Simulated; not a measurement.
ZrO2: a kink in the gap at zero strain

ZrO2, Fm-3m, a = 5.116 Å. This isn't the usual stable structure of the compound. The program: PBE, PAW, 420 eV, Γ-centred 6×6×6 mesh on 6 atoms, Gaussian smearing 0.02 eV; no spin polarisation. Series: biaxial strain in the a-b plane, c and atoms relaxed; x is the strain in per cent. The axes a, b, c are those of the computed cell (3.617, 3.617, 5.116 Å), along [1 1 0], [-1 1 0], [0 0 1] of the cell named above. The gap is sought over the whole zone.

| x (%) | gap y (eV) |
| --- | --- |
| -4.5 | 2.784 |
| -3.0 | 3.020 |
| -1.5 | 3.197 |
| 0.0 | 3.317 |
| 1.5 | 3.019 |
| 3.0 | 2.732 |
| 4.5 | ? |

Problem. Is one smooth curve through all rows a fair model? Fit what is, and predict the missing gap.

Solution. No: the slope next to zero is 8.0 eV per unit strain under compression and -19.9 under tension. An edge lies in valleys that are equivalent at zero strain; strain shifts them apart, and each sign of strain brings another set to the edge. Lines through each side, zero included: y = 3.315 − 0.1950 x (tension), y = 3.346 + 0.1184 x (compression). At x = 4.5 the first gives 2.438 eV. The run gave 2.456 eV, so the fit is 0.018 eV too low, 2.1 % of the span of the series, against an rms of 0.003 eV on the fitted rows. The row lies outside the fitted range. The branch bends, which a line through the inner rows can't show.

Semilocal functionals give gaps under the measured ones; changes of the gap mostly carry over better.

Timing: 14 of the runs behind this (inputs of 6 atoms) needed 5 to 23 s of wall time each (median 12 s), on one thread of Intel Xeon Platinum 8259CL (Skylake/Cascade Lake) or Intel Xeon Platinum 8488C (Sapphire Rapids). For example: PBE single point, 5 s; PBE cell relaxation (6 runs), 18 to 23 s each. The times give a sense of scale, and aren't a controlled comparison. The hosts were shared with other jobs. The program was a development build.
